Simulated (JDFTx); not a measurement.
# V (Im-3m) in JDFTx: further runs

The runs below take V through equation of state, with PBEsol.

Program: JDFTx 1.7.0 (patched build). These are calculated values, not measurements. Logs are shortened: lines on timing, memory, paths and dates and some standing lists are left out, and cuts for length are marked. The log counts tension as positive stress, the text compression.

### Step 1. The structure

It takes space group Im-3m (No. 229, cubic). Conventional cell: a = 3.029 Å, b = 3.029 Å, c = 3.029 Å, α = 90.00°, β = 90.00°, γ = 90.00°. Around V (site symmetry m-3m) lie 8 V at 2.62 Å.

### Step 2. Equation of state, PBEsol, collinear spin, ferromagnetic start, 13.06 Å³/atom (volume scaled by 0.94)

V.in reads:

```
lattice \
   -1.4834362237     1.4834362237     1.4834362237 \
    1.4834362237    -1.4834362237     1.4834362237 \
    1.4834362237     1.4834362237    -1.4834362237
latt-scale 1.889726124626 1.889726124626 1.889726124626
coords-type Lattice
ion V      0.0000000000     0.0000000000     0.0000000000 1

ion-species pseudo/V.upf
elec-cutoff 42
elec-ex-corr gga-PBEsol
kpoint-folding 12 12 12
elec-smearing Fermi 0.0018374661
elec-n-bands 13
spintype z-spin
initial-magnetic-moments V 2
elec-initial-magnetization 2 no
electronic-SCF nIterations 100 energyDiffThreshold 1e-09
electronic-minimize nIterations 30 energyDiffThreshold 1e-7
forces-output-coords Cartesian

dump-name run.$VAR
dump End Ecomponents EigStats BandEigs Kpoints Forces Stress ElecDensity Dtot
```

Potentials or basis: PseudoDojo-SR-PBEsol-0.4.1-standard.

Command:

```bash
$ jdftx -c 1 -i V.in -o V.out
```

Log:

```text
*************** JDFTx 1.7.0 (patched build) ***************

[... 9 lines left out ...]
---------- Initializing the Grid ----------
R =
[     -2.80329      2.80329      2.80329  ]
[      2.80329     -2.80329      2.80329  ]
[      2.80329      2.80329     -2.80329  ]
unit cell volume = 88.1177
G =
[ -1.42463e-17    1.12068    1.12068  ]
[    1.12068 -1.42463e-17    1.12068  ]
[    1.12068    1.12068 -1.42463e-17  ]
Minimum fftbox size, Smin = [  32  32  32  ]
Chosen fftbox size, S = [  32  32  32  ]

---------- Exchange Correlation functional ----------
Initalized PBEsol GGA exchange.
Initalized PBEsol GGA correlation.

---------- Setting up pseudopotentials ----------
Width of ionic core gaussian charges (only for fluid interactions / plotting) set to 0

Reading pseudopotential file 'pseudo/V.upf':
  'V' pseudopotential, 'PBESOL' functional
  Generated using ONCVPSP code by D. R. Hamann
  13 valence electrons, 4 orbitals, 6 projectors, 1001 radial grid points, with lMax = 2
    3S    l: 0   occupation:  2.0   eigenvalue: -2.573726
    3P    l: 1   occupation:  6.0   eigenvalue: -1.615020
    3D    l: 2   occupation:  3.0   eigenvalue: -0.190507
    4S    l: 0   occupation:  2.0   eigenvalue: -0.173311
  Core radius for overlap checks: 1.61 bohrs.

Initialized 1 species with 1 total atoms.

Folded 1 k-points by 12x12x12 to 1728 k-points.

---------- Setting up k-points, bands, fillings ----------
Reduced to 72 k-points under symmetry.
Computing the number of bands and number of electrons
Calculating initial fillings.
nElectrons:  13.000000   nBands: 13   nStates: 144

----- Setting up reduced wavefunction bases (one per k-point) -----
average nbasis = 1145.668 , ideal nbasis = 1145.595

---------- Setting up ewald sum ----------
Optimum gaussian width for ewald sums = 1.750313 bohr.
Real space sum over 2197 unit cells with max indices [  6  6  6  ]
Reciprocal space sum over 2197 terms with max indices [  6  6  6  ]

---------- Allocating electronic variables ----------
Initializing wave functions:  linear combination of atomic orbitals
Note: number of bands (13) exceeds available atomic orbitals (10)
V (M=2) pseudo-atom majority spin occupations:   s ( 1 0 )  p ( 3 )  d ( 3.5 )
V (M=2) pseudo-atom minority spin occupations:   s ( 1 0 )  p ( 3 )  d ( 1.5 )
	FillingsUpdate:  mu: +0.793241290  nElectrons: 13.000000  magneticMoment: [ Abs: 1.27684  Tot: +1.27684 ]
LCAOMinimize: Iter:   0  F: -71.1809632378619597  |grad|_K:  6.540e-03  alpha:  1.000e+00
	FillingsUpdate:  mu: +0.630838336  nElectrons: 13.000000  magneticMoment: [ Abs: 0.66090  Tot: +0.66090 ]
LCAOMinimize: Iter:   1  F: -71.4304884992594822  |grad|_K:  6.957e-04  alpha:  5.216e-01  linmin:  1.128e-01  cgtest: -7.168e-01
	FillingsUpdate:  mu: +0.631212329  nElectrons: 13.000000  magneticMoment: [ Abs: 0.53478  Tot: +0.53478 ]
[... 18 lines of inner loops ...]
LCAOMinimize: Iter:   9  F: -71.4352830112135706  |grad|_K:  2.261e-06  alpha:  1.520e+00  linmin:  1.695e-04  cgtest:  1.315e-02
	FillingsUpdate:  mu: +0.641381567  nElectrons: 13.000000  magneticMoment: [ Abs: 0.11578  Tot: -0.11578 ]
LCAOMinimize: Iter:  10  F: -71.4352830455735130  |grad|_K:  3.858e-07  alpha:  5.527e-01  linmin:  4.178e-04  cgtest: -6.252e-03
LCAOMinimize: Converged (|Delta F|<1.000000e-06 for 2 iters).

-------- Electronic minimization -----------
Will mix electronic density at each iteration.
	FillingsUpdate:  mu: +0.641381567  nElectrons: 13.000000  magneticMoment: [ Abs: 0.11578  Tot: -0.11578 ]
	FillingsUpdate:  mu: +0.637549856  nElectrons: 13.000000  magneticMoment: [ Abs: 0.11578  Tot: -0.11578 ]
SCF: Cycle:  0   F: -71.446386092289927   dF: -1.110e-02   |Residual|: 4.058e-02   |deigs|: 2.522e-01
	FillingsUpdate:  mu: +0.629429320  nElectrons: 13.000000  magneticMoment: [ Abs: 0.08059  Tot: -0.08059 ]
SCF: Cycle:  1   F: -71.448086654399447   dF: -1.701e-03   |Residual|: 3.874e-03   |deigs|: 1.236e-02
	FillingsUpdate:  mu: +0.629514888  nElectrons: 13.000000  magneticMoment: [ Abs: 0.06948  Tot: -0.06948 ]
SCF: Cycle:  2   F: -71.448091955010540   dF: -5.301e-06   |Residual|: 2.435e-03   |deigs|: 8.344e-04
	FillingsUpdate:  mu: +0.629481379  nElectrons: 13.000000  magneticMoment: [ Abs: 0.04922  Tot: -0.04922 ]
SCF: Cycle:  3   F: -71.448094239086032   dF: -2.284e-06   |Residual|: 9.602e-04   |deigs|: 3.628e-04
	FillingsUpdate:  mu: +0.629419597  nElectrons: 13.000000  magneticMoment: [ Abs: 0.03868  Tot: -0.03867 ]
SCF: Cycle:  4   F: -71.448095045529456   dF: -8.064e-07   |Residual|: 8.343e-04   |deigs|: 1.932e-04
	FillingsUpdate:  mu: +0.629388026  nElectrons: 13.000000  magneticMoment: [ Abs: 0.01884  Tot: -0.01884 ]
SCF: Cycle:  5   F: -71.448095916379600   dF: -8.709e-07   |Residual|: 4.547e-04   |deigs|: 2.821e-04
	FillingsUpdate:  mu: +0.629399815  nElectrons: 13.000000  magneticMoment: [ Abs: 0.00444  Tot: -0.00444 ]
SCF: Cycle:  6   F: -71.448096193625872   dF: -2.772e-07   |Residual|: 1.652e-04   |deigs|: 2.032e-04
	FillingsUpdate:  mu: +0.629412393  nElectrons: 13.000000  magneticMoment: [ Abs: 0.00108  Tot: -0.00108 ]
SCF: Cycle:  7   F: -71.448096211692246   dF: -1.807e-08   |Residual|: 6.481e-05   |deigs|: 6.097e-05
	FillingsUpdate:  mu: +0.629406302  nElectrons: 13.000000  magneticMoment: [ Abs: 0.00022  Tot: -0.00022 ]
SCF: Cycle:  8   F: -71.448096214398703   dF: -2.706e-09   |Residual|: 8.877e-06   |deigs|: 2.741e-05
	FillingsUpdate:  mu: +0.629406829  nElectrons: 13.000000  magneticMoment: [ Abs: 0.00005  Tot: -0.00004 ]
SCF: Cycle:  9   F: -71.448096214592624   dF: -1.939e-10   |Residual|: 4.327e-06   |deigs|: 1.595e-05
	FillingsUpdate:  mu: +0.629406997  nElectrons: 13.000000  magneticMoment: [ Abs: 0.00003  Tot: +0.00003 ]
SCF: Cycle: 10   F: -71.448096214632372   dF: -3.975e-11   |Residual|: 1.769e-06   |deigs|: 1.164e-05
SCF: Converged (|Delta E|<1.000000e-09 for 2 iters).

Setting wave functions to eigenvectors of Hamiltonian

# Stress tensor in Cartesian coordinates [Eh/a0^3]:
[  5.25043e-05            0            0  ]
[            0  5.25043e-05            0  ]
[            0            0  5.25043e-05  ]

# Ionic positions in lattice coordinates:
ion V   0.000000000000000   0.000000000000000   0.000000000000000 1

# Forces in Cartesian coordinates:
force V   0.000000000000000   0.000000000000000  -0.000000000000000 1

# Energy components:
   Eewald =      -54.8490212322137722
       EH =       14.0725706202808052
     Eloc =      -52.5112879785963784
      Enl =        0.5197771457828749
      Exc =      -11.3524706717186366
 Exc_core =        2.2746302927670463
       KE =       30.3983533014530956
-------------------------------------
     Etot =      -71.4474485222449687
       TS =        0.0006476923874048
-------------------------------------
        F =      -71.4480962146323719

IonicMinimize: Iter:   0  F: -71.448096214632372  |grad|_K:  0.000e+00
IonicMinimize: Converged (|grad|_K<1.000000e-04).

#--- Lowdin population analysis ---
# oxidation-state V +0.123
# magnetic-moments V +0.000

Dumping 'run.eigStats' ...
	eMin: -1.701567 at state 0 ( [ +0.000000 +0.000000 +0.000000 ] spin 1 )
	HOMO: +0.628952 at state 126 ( [ +0.166667 +0.500000 -0.416667 ] spin -1 )
	mu  : +0.629407
	LUMO: +0.630738 at state 49 ( [ +0.166667 +0.333333 -0.333333 ] spin 1 )
	eMax: +1.505819 at state 19 ( [ +0.083333 +0.083333 +0.083333 ] spin 1 )
	HOMO-LUMO gap: +0.001786
	Optical gap  : +0.003922 at state 32 ( [ +0.083333 +0.250000 -0.166667 ] spin 1 )
Done!
```

Wall time 71 s (1 thread of Arm Neoverse V1, shared host); peak memory 0.12 GiB.

What came out:

```
Free energy            : -1944.2017 eV
Pressure               : -1.5 GPa
Band gap on the k mesh : none (metal or under the smearing width)
Net moment             : 0.00 μB per cell
Absolute moment        : 0.00 μB per cell
```

### Step 3. Equation of state, PBEsol, collinear spin, ferromagnetic start, 13.34 Å³/atom (volume scaled by 0.96)

V.in, as its differences from that of step 2:

```diff
@@ -1,5 +1,5 @@
 lattice \
-   -1.4834362237     1.4834362237     1.4834362237 \
-    1.4834362237    -1.4834362237     1.4834362237 \
-    1.4834362237     1.4834362237    -1.4834362237
+   -1.4938833019     1.4938833019     1.4938833019 \
+    1.4938833019    -1.4938833019     1.4938833019 \
+    1.4938833019     1.4938833019    -1.4938833019
 latt-scale 1.889726124626 1.889726124626 1.889726124626
@@ -22,2 +22,2 @@
 dump-name run.$VAR
-dump End Ecomponents EigStats BandEigs Kpoints Forces Stress ElecDensity Dtot
+dump End Ecomponents EigStats BandEigs Kpoints Forces Stress
```

Potentials or basis: PseudoDojo-SR-PBEsol-0.4.1-standard.

Command:

```bash
$ jdftx -c 1 -i V.in -o V.out
```

Wall time 70 s (1 thread of Arm Neoverse V1, shared host); peak memory 0.12 GiB.

It converged, with:

| Quantity | Value |
| --- | --- |
| Free energy | -1944.1958 eV |
| Pressure | -5.3 GPa |
| Band gap on the k mesh | none (metal or under the smearing width) |
| Net moment | 0.00 μB per cell |
| Absolute moment | 0.00 μB per cell |

### Step 4. Equation of state, PBEsol, collinear spin, ferromagnetic start, 13.61 Å³/atom (volume scaled by 0.98)

V.in, as its differences from that of step 3:

```diff
@@ -1,5 +1,5 @@
 lattice \
-   -1.4938833019     1.4938833019     1.4938833019 \
-    1.4938833019    -1.4938833019     1.4938833019 \
-    1.4938833019     1.4938833019    -1.4938833019
+   -1.5041862709     1.5041862709     1.5041862709 \
+    1.5041862709    -1.5041862709     1.5041862709 \
+    1.5041862709     1.5041862709    -1.5041862709
 latt-scale 1.889726124626 1.889726124626 1.889726124626
```

Command:

```bash
$ jdftx -c 1 -i V.in -o V.out
```

Run time: 64 s. Hardware: 1 thread of Arm Neoverse V1, shared host; peak memory 0.12 GiB.

It converged, with:

```
Free energy            : -1944.1835 eV
Pressure               : -8.8 GPa
Band gap on the k mesh : none (metal or under the smearing width)
Net moment             : 0.00 μB per cell
Absolute moment        : 0.00 μB per cell
```

### Step 5. Equation of state, PBEsol, collinear spin, ferromagnetic start, 13.89 Å³/atom

V.in, as its differences from that of step 4:

```diff
@@ -1,5 +1,5 @@
 lattice \
-   -1.5041862709     1.5041862709     1.5041862709 \
-    1.5041862709    -1.5041862709     1.5041862709 \
-    1.5041862709     1.5041862709    -1.5041862709
+   -1.5143500000     1.5143500000     1.5143500000 \
+    1.5143500000    -1.5143500000     1.5143500000 \
+    1.5143500000     1.5143500000    -1.5143500000
 latt-scale 1.889726124626 1.889726124626 1.889726124626
```

Command:

```bash
$ jdftx -c 1 -i V.in -o V.out
```

It took 68 s on 1 thread of Arm Neoverse V1, shared host; peak memory 0.12 GiB.

It converged, with:

- Free energy: -1944.1656 eV
- Pressure: -11.9 GPa
- Band gap on the k mesh: none (metal or under the smearing width)
- Net moment: 0.00 μB per cell
- Absolute moment: 0.00 μB per cell

### Step 6. Equation of state, PBEsol, collinear spin, ferromagnetic start, 14.17 Å³/atom (volume scaled by 1.02)

V.in, as its differences from that of step 5:

```diff
@@ -1,5 +1,5 @@
 lattice \
-   -1.5143500000     1.5143500000     1.5143500000 \
-    1.5143500000    -1.5143500000     1.5143500000 \
-    1.5143500000     1.5143500000    -1.5143500000
+   -1.5243791002     1.5243791002     1.5243791002 \
+    1.5243791002    -1.5243791002     1.5243791002 \
+    1.5243791002     1.5243791002    -1.5243791002
 latt-scale 1.889726124626 1.889726124626 1.889726124626
```

Potentials or basis: PseudoDojo-SR-PBEsol-0.4.1-standard.

Command:

```bash
$ jdftx -c 1 -i V.in -o V.out
```

Wall time 71 s (1 thread of Arm Neoverse V1, shared host); peak memory 0.13 GiB.

Results (log left out):

| Property | Result |
| --- | --- |
| Free energy | -1944.1425 eV |
| Pressure | -14.7 GPa |
| Band gap on the k mesh | none (metal or under the smearing width) |
| Net moment | 0.00 μB per cell |
| Absolute moment | 0.00 μB per cell |

### Step 7. Equation of state, PBEsol, collinear spin, ferromagnetic start, 14.45 Å³/atom (volume scaled by 1.04)

V.in, as its differences from that of step 6:

```diff
@@ -1,5 +1,5 @@
 lattice \
-   -1.5243791002     1.5243791002     1.5243791002 \
-    1.5243791002    -1.5243791002     1.5243791002 \
-    1.5243791002     1.5243791002    -1.5243791002
+   -1.5342779432     1.5342779432     1.5342779432 \
+    1.5342779432    -1.5342779432     1.5342779432 \
+    1.5342779432     1.5342779432    -1.5342779432
 latt-scale 1.889726124626 1.889726124626 1.889726124626
```

Command:

```bash
$ jdftx -c 1 -i V.in -o V.out
```

Run time: 75 s. Hardware: 1 thread of Arm Neoverse V1, shared host; peak memory 0.13 GiB.

The run converged. Its results:

- Free energy: -1944.1147 eV
- Pressure: -17.3 GPa
- Band gap on the k mesh: none (metal or under the smearing width)
- Net moment: 0.00 μB per cell
- Absolute moment: 0.00 μB per cell

### Step 8. Equation of state, PBEsol, collinear spin, ferromagnetic start, 14.72 Å³/atom (volume scaled by 1.06)

V.in, as its differences from that of step 7:

```diff
@@ -1,5 +1,5 @@
 lattice \
-   -1.5342779432     1.5342779432     1.5342779432 \
-    1.5342779432    -1.5342779432     1.5342779432 \
-    1.5342779432     1.5342779432    -1.5342779432
+   -1.5440506776     1.5440506776     1.5440506776 \
+    1.5440506776    -1.5440506776     1.5440506776 \
+    1.5440506776     1.5440506776    -1.5440506776
 latt-scale 1.889726124626 1.889726124626 1.889726124626
```

Command:

```bash
$ jdftx -c 1 -i V.in -o V.out
```

Wall time 72 s (1 thread of Arm Neoverse V1, shared host); peak memory 0.13 GiB.

The run converged. Its results:

```yaml
Free_energy: -1944.0828 eV
Pressure: -19.5 GPa
Band_gap_on_the_k_mesh: none (metal or under the smearing width)
Net_moment: 0.00 μB per cell
Absolute_moment: 0.00 μB per cell
```

### Step 9. Equation of state, PBEsol, collinear spin, ferromagnetic start

Potentials or basis: PseudoDojo-SR-PBEsol-0.4.1-standard.

This step only gathers the single runs of the series.

Results:

* Equilibrium volume: 12.96 Å³/atom (rough: see the caveat)
* Bulk modulus: 194 GPa (rough)

Energy against volume, from the lowest point:
```
volume (Å³/atom)  energy (meV/atom)
          13.058               0.00
          13.336               5.98
          13.613              18.21
          13.891              36.15
          14.169              59.25
          14.447              87.01
          14.725             118.94
```

Caveat: the minimum lies near or beyond the end of the volumes run.
